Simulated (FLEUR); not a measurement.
# TiSe2 (P-3m1) in FLEUR: settings compared, part 2 of 2

FLEUR MaX-R8.1 (later development tree). Earlier steps stand in the parts before.

**3. Band structure, LDA exchange alone (X-alpha)**

The COD entry that gives the cell may itself be a prediction, so a difference from it is no test against experiment.

Changes to inp.xml since step 2:

```diff
@@ -6,8 +6,8 @@
    <calculationSetup>
-      <cutoffs Kmax="4.39" Gmax="13.6" GmaxXC="13.6" numbands="150"/>
+      <cutoffs Kmax="4.39" Gmax="13.6" GmaxXC="13.6" numbands="0"/>
       <scfLoop itmax="60" minDistance="0.00001" maxIterBroyd="15" imix="Anderson" alpha="0.05" precondParam="0.0" spinf="2.0" sdNocoIR="T"/>
       <coreElectrons ctail="T" frcor="F" kcrel="0" coretail_lmax="0"/>
-      <xcFunctional name="wc" relativisticCorrections="F"/>
+      <xcFunctional name="x-a" relativisticCorrections="F"/>
       <magnetism jspins="1"/>
-      <soc l_soc="T" theta="0.0" phi="0.0" spav="F"/>
+      <soc l_soc="F" theta="0.0" phi="0.0" spav="F"/>
       <expertModes spex="0" secvar="F"/>
```

The input, crystal.txt:

```
TiSe2
&input cartesian=F /
3.5360000000  0.0000000000  0.0000000000
-1.7680000000  3.0622658278  0.0000000000
0.0000000000  0.0000000000  6.0040000000
1.8897261246
1.0 1.0 1.0

3
34 0.6666666667  0.3333333333  0.7448000000
34 0.3333333333  0.6666666667  0.2552000000
22 0.0000000000  0.0000000000  0.0000000000

&kpt div1=9 div2=9 div3=5 gamma=T /
```

Changes to inp.xml (bands) since step 2:

```diff
@@ -6,8 +6,8 @@
    <calculationSetup>
-      <cutoffs Kmax="4.39" Gmax="13.6" GmaxXC="13.6" numbands="150"/>
+      <cutoffs Kmax="4.39" Gmax="13.6" GmaxXC="13.6" numbands="0"/>
       <scfLoop itmax="60" minDistance="0.00001" maxIterBroyd="15" imix="Anderson" alpha="0.05" precondParam="0.0" spinf="2.0" sdNocoIR="T"/>
       <coreElectrons ctail="T" frcor="F" kcrel="0" coretail_lmax="0"/>
-      <xcFunctional name="wc" relativisticCorrections="F"/>
+      <xcFunctional name="x-a" relativisticCorrections="F"/>
       <magnetism jspins="1"/>
-      <soc l_soc="T" theta="0.0" phi="0.0" spav="F"/>
+      <soc l_soc="F" theta="0.0" phi="0.0" spav="F"/>
       <expertModes spex="0" secvar="F"/>
```

Potentials or basis: all-electron, FLAPW.

Command:

```bash
inpgen -f crystal.txt -profile fastHighL
# inp.xml edited to the form shown
fleur_MPI
fleur_MPI   # second run, on inp.xml (bands)
```

Standard output:

```text
Welcome to FLEUR        (www.flapw.de)
      MaX-Release 8.1          (www.max-centre.eu)

 ========== k-point set info ==========
 Selected k-point list: default-1
 k-point list type: mesh
 9 x 9 x 5
 Number of k points: 50

 ------------Calculation Setup---------------------------
 Number of MPI-tasks      :            1
 Number of PE/node        :            1
 Number of OMP-threads    :            1
 Most efficient MPI parallelization for:
           1           2           5          10          25          50
 Additional eigenvalue parallelization possible
 Number of basis functions:          738
 Approximate size of matrices (H+S) per k-point:         0.008 GB
 --------------------------------------------------------
 Iteration:     1   Distance:       7.82529504 me/bohr^3
 Iteration:     2   Distance:       7.06823758 me/bohr^3
 Iteration:     3   Distance:       3.29904326 me/bohr^3
 Iteration:     4   Distance:       1.32826924 me/bohr^3
 Iteration:     5   Distance:       1.04692467 me/bohr^3
 Iteration:     6   Distance:       0.48385353 me/bohr^3
 Iteration:     7   Distance:       0.12902106 me/bohr^3
 Iteration:     8   Distance:       0.08955569 me/bohr^3
 Iteration:     9   Distance:       0.01559571 me/bohr^3
 Iteration:    10   Distance:       0.01554252 me/bohr^3
 Iteration:    11   Distance:       0.00237638 me/bohr^3
 Iteration:    12   Distance:       0.00182556 me/bohr^3
 Iteration:    13   Distance:       0.00038501 me/bohr^3
 Iteration:    14   Distance:       0.00011744 me/bohr^3
 Iteration:    15   Distance:       0.00003214 me/bohr^3
 Iteration:    16   Distance:       0.00002983 me/bohr^3
 Iteration:    17   Distance:       0.00002198 me/bohr^3
 Iteration:    18   Distance:       0.00000743 me/bohr^3

 ********************************************************************
 Run finished successfully
 Stop message:
   all done
 ********************************************************************
```

It took 2.7 min on 1 thread of Arm Neoverse V1, shared host; peak memory 0.08 GiB.

What came out:

```
Free energy                                           : -155060.0565 eV
Band gap along the path                               : none (metal or under the smearing width)
Valence electrons inside the program's atomic spheres : Se 13.99; Ti 9.94 (radii Se 2.23, Ti 2.23 bohr)
```

Levels at the corners of the path, in eV from the Fermi level:
| point | band 20 | band 21 | band 22 | band 23 | band 24 | band 25 |
| --- | --- | --- | --- | --- | --- | --- |
| Γ | 0.26 | 0.48 | 0.48 | 0.55 | 0.55 | 0.64 |
| M | -2.70 | -2.22 | -1.34 | 0.10 | 1.40 | 1.77 |
| K | -2.55 | -2.55 | -2.35 | 1.11 | 1.68 | 1.68 |
| Γ | 0.26 | 0.48 | 0.48 | 0.55 | 0.55 | 0.64 |
| A | -2.20 | 0.32 | 0.32 | 0.47 | 0.47 | 1.24 |
| L | -2.44 | -1.15 | -0.93 | -0.18 | 1.39 | 1.74 |
| H | -3.14 | -2.01 | -2.01 | 1.12 | 1.27 | 1.27 |
| A | -2.20 | 0.32 | 0.32 | 0.47 | 0.47 | 1.24 |
| L | -2.44 | -1.15 | -0.93 | -0.18 | 1.39 | 1.74 |
| M | -2.70 | -2.22 | -1.34 | 0.10 | 1.40 | 1.77 |
| K | -2.55 | -2.55 | -2.35 | 1.11 | 1.68 | 1.68 |
| H | -3.14 | -2.01 | -2.01 | 1.12 | 1.27 | 1.27 |

Core levels (eV from the Fermi level):
```
atom                                                                                                 levels
1 Se  1s1/2 -12472.1, 2s1/2 -1597.2, 2p1/2 -1433.5, 2p3/2 -1391.8, 3s1/2 -206.0, 3p1/2 -150.1, 3p3/2 -144.2
2 Se  1s1/2 -12472.1, 2s1/2 -1597.2, 2p1/2 -1433.5, 2p3/2 -1391.8, 3s1/2 -206.0, 3p1/2 -150.1, 3p3/2 -144.2
3 Ti                                                1s1/2 -4848.8, 2s1/2 -529.8, 2p1/2 -442.1, 2p3/2 -436.3
```

**4. Equation of state, LDA exchange alone (X-alpha), 20.37 Å³/atom (volume scaled by 0.94)**

Changes to inp.xml since step 3:

```diff
@@ -6,3 +6,3 @@
    <calculationSetup>
-      <cutoffs Kmax="4.39" Gmax="13.6" GmaxXC="13.6" numbands="0"/>
+      <cutoffs Kmax="4.52" Gmax="14.0" GmaxXC="14.0" numbands="0"/>
       <scfLoop itmax="60" minDistance="0.00001" maxIterBroyd="15" imix="Anderson" alpha="0.05" precondParam="0.0" spinf="2.0" sdNocoIR="T"/>
@@ -24,3 +24,3 @@
       <xi:include xmlns:xi="http://www.w3.org/2001/XInclude" href="sym.xml"> </xi:include>
-      <bulkLattice scale="1.0">
+      <bulkLattice scale="0.9795861087">
          <bravaisMatrix>
@@ -34,3 +34,3 @@
       <species name="Selenium (Se)" element="Se" atomicNumber="34">
-         <mtSphere radius="2.23" gridPoints="737" logIncrement="0.017"/>
+         <mtSphere radius="2.17" gridPoints="737" logIncrement="0.017"/>
          <atomicCutoffs lmax="9" lnonsphr="7"/>
@@ -49,3 +49,3 @@
       <species name="Titanium (Ti)" element="Ti" atomicNumber="22">
-         <mtSphere radius="2.23" gridPoints="737" logIncrement="0.016"/>
+         <mtSphere radius="2.17" gridPoints="737" logIncrement="0.016"/>
          <atomicCutoffs lmax="9" lnonsphr="7"/>
```

Potentials or basis: all-electron, FLAPW.

Command:

```bash
inpgen -f crystal.txt -profile fastHighL
# inp.xml edited to the form shown
fleur_MPI
```

Standard output:

```text
Welcome to FLEUR        (www.flapw.de)
      MaX-Release 8.1          (www.max-centre.eu)

 ========== k-point set info ==========
 Selected k-point list: default-1
 k-point list type: mesh
 9 x 9 x 5
 Number of k points: 50

 ------------Calculation Setup---------------------------
 Number of MPI-tasks      :            1
 Number of PE/node        :            1
 Number of OMP-threads    :            1
 Most efficient MPI parallelization for:
           1           2           5          10          25          50
 Additional eigenvalue parallelization possible
 Number of basis functions:          757
 Approximate size of matrices (H+S) per k-point:         0.009 GB
 --------------------------------------------------------
 Iteration:     1   Distance:       7.68518978 me/bohr^3
 Iteration:     2   Distance:       7.10950032 me/bohr^3
 Iteration:     3   Distance:       3.49697774 me/bohr^3
 Iteration:     4   Distance:       2.70049959 me/bohr^3
 Iteration:     5   Distance:       2.23814151 me/bohr^3
 Iteration:     6   Distance:       0.52735129 me/bohr^3
 Iteration:     7   Distance:       0.68073693 me/bohr^3
 Iteration:     8   Distance:       0.09754490 me/bohr^3
 Iteration:     9   Distance:       0.06949859 me/bohr^3
 Iteration:    10   Distance:       0.03223754 me/bohr^3
 Iteration:    11   Distance:       0.00226863 me/bohr^3
 Iteration:    12   Distance:       0.00235178 me/bohr^3
 Iteration:    13   Distance:       0.00081655 me/bohr^3
 Iteration:    14   Distance:       0.00088494 me/bohr^3
 Iteration:    15   Distance:       0.00007548 me/bohr^3
 Iteration:    16   Distance:       0.00005160 me/bohr^3
 Iteration:    17   Distance:       0.00002761 me/bohr^3
 Iteration:    18   Distance:       0.00000613 me/bohr^3

 ********************************************************************
 Run finished successfully
 Stop message:
   all done
 ********************************************************************
```

It took 2.7 min on 1 thread of Arm Neoverse V1, shared host; peak memory 0.08 GiB.

What came out:

* Free energy: -155059.9834 eV
* Band gap on the k mesh: none (metal or under the smearing width)
* Valence electrons inside the program's atomic spheres: Se 13.83; Ti 9.89 (radii Se 2.17, Ti 2.17 bohr)

**5. Equation of state, LDA exchange alone (X-alpha), 20.80 Å³/atom (volume scaled by 0.96)**

Changes to inp.xml since step 4:

```diff
@@ -24,3 +24,3 @@
       <xi:include xmlns:xi="http://www.w3.org/2001/XInclude" href="sym.xml"> </xi:include>
-      <bulkLattice scale="0.9795861087">
+      <bulkLattice scale="0.9864848297">
          <bravaisMatrix>
```

Command:

```bash
inpgen -f crystal.txt -profile fastHighL
# inp.xml edited to the form shown
fleur_MPI
```

It took 2.8 min on 1 thread of Arm Neoverse V1, shared host; peak memory 0.09 GiB.

The run converged. Its results:

```yaml
Free_energy: -155060.0239 eV
Band_gap_on_the_k_mesh: none (metal or under the smearing width)
Valence_electrons_inside_the_program's_atomic_spheres: Se 13.82; Ti 9.86 (radii Se 2.17, Ti 2.17 bohr)
```

**6. Equation of state, LDA exchange alone (X-alpha), 21.67 Å³/atom**

Changes to inp.xml since step 5:

```diff
@@ -24,3 +24,3 @@
       <xi:include xmlns:xi="http://www.w3.org/2001/XInclude" href="sym.xml"> </xi:include>
-      <bulkLattice scale="0.9864848297">
+      <bulkLattice scale="1.0000000000">
          <bravaisMatrix>
```

Potentials or basis: all-electron, FLAPW.

Command:

```bash
inpgen -f crystal.txt -profile fastHighL
# inp.xml edited to the form shown
fleur_MPI
```

Run time: 3.1 min. Hardware: 1 thread of Arm Neoverse V1, shared host; peak memory 0.09 GiB.

The run converged. Its results:

```
Free energy                                           : -155060.0565 eV
Band gap on the k mesh                                : none (metal or under the smearing width)
Valence electrons inside the program's atomic spheres : Se 13.80; Ti 9.81 (radii Se 2.17, Ti 2.17 bohr)
```

**7. Equation of state, LDA exchange alone (X-alpha), 22.54 Å³/atom (volume scaled by 1.04)**

Changes to inp.xml since step 6:

```diff
@@ -24,3 +24,3 @@
       <xi:include xmlns:xi="http://www.w3.org/2001/XInclude" href="sym.xml"> </xi:include>
-      <bulkLattice scale="1.0000000000">
+      <bulkLattice scale="1.0131594038">
          <bravaisMatrix>
```

Command:

```bash
inpgen -f crystal.txt -profile fastHighL
# inp.xml edited to the form shown
fleur_MPI
```

Wall time 3.5 min (1 thread of Arm Neoverse V1, shared host); peak memory 0.09 GiB.

It converged, with:

| Item | Value |
| --- | --- |
| Free energy | -155060.0346 eV |
| Band gap on the k mesh | none (metal or under the smearing width) |
| Valence electrons inside the program's atomic spheres | Se 13.78; Ti 9.77 (radii Se 2.17, Ti 2.17 bohr) |

**8. Equation of state, LDA exchange alone (X-alpha), 22.97 Å³/atom (volume scaled by 1.06)**

Changes to inp.xml since step 7:

```diff
@@ -24,3 +24,3 @@
       <xi:include xmlns:xi="http://www.w3.org/2001/XInclude" href="sym.xml"> </xi:include>
-      <bulkLattice scale="1.0131594038">
+      <bulkLattice scale="1.0196128224">
          <bravaisMatrix>
```

Command:

```bash
inpgen -f crystal.txt -profile fastHighL
# inp.xml edited to the form shown
fleur_MPI
```

It took 3.7 min on 1 thread of Arm Neoverse V1, shared host; peak memory 0.09 GiB.

Results (log left out):

| Item | Value |
| --- | --- |
| Free energy | -155060.0065 eV |
| Band gap on the k mesh | none (metal or under the smearing width) |
| Valence electrons inside the program's atomic spheres | Se 13.77; Ti 9.75 (radii Se 2.17, Ti 2.17 bohr) |

**9. Equation of state, LDA exchange alone (X-alpha)**

Potentials or basis: all-electron, FLAPW.

No new run: the results of the series are fitted here.

Results:

```yaml
Equilibrium_volume: 21.73 Å³/atom
Bulk_modulus_at_fixed_shape_and_positions: 83 GPa
Pressure_derivative_of_the_bulk_modulus: "4.2 (rough: it moves with the points fitted)"
```

Energy against volume, from the lowest point:
| volume (Å³/atom) | energy (meV/atom) |
| --- | --- |
| 20.371 | 24.34 |
| 20.804 | 10.85 |
| 21.671 | 0.00 |
| 22.538 | 7.31 |
| 22.971 | 16.67 |

Caveat: the cell was scaled at fixed shape and fractional positions, which overstates the stiffness of a crystal with free parameters, most of all of layers and chains.
